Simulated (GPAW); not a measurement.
SnAs:

```xyz
2
Lattice="0.0000 2.8405 2.8405 2.8405 0.0000 2.8405 2.8405 2.8405 0.0000" Properties=species:S:1:pos:R:3 pbc="T T T"
Sn    0.0000    0.0000    0.0000
As    2.8405    2.8405    2.8405
```

Base run:

* Program: GPAW 26.7.0
* Functional: LDA
* Potentials or basis: the program's PAW data sets (release 1.2.1) made for this functional
* Cutoff: 450 eV
* Basis: pw
* k mesh: 7 × 7 × 7
* Occupations: fermi-dirac, width 0.05 eV
* Spin: no spin polarisation

Its results: band gap on the k mesh none (metal or under the smearing width); pressure -1.7 GPa.

Q: The run is repeated on the same cell with these changes: functional from LDA to PBEsol; potentials or basis from the program's PAW data sets (release 1.2.1) made for this functional to PAW data sets generated in the run's folder for this functional. What comes out?

A: Band gap on the k mesh none (metal or under the smearing width); pressure 0.1 GPa.

Caveats: the cutoff is short for stress and forces, so pressures can be off by a GPa or more.

Wall time of the runs with 2 atoms in the input: LDA single point, 4.8 s; PBEsol single point, 6.8 s. They ran on one thread of Arm Neoverse V2. The times give a sense of scale, and aren't a controlled comparison. The hosts were shared with other jobs, which can slow a run.
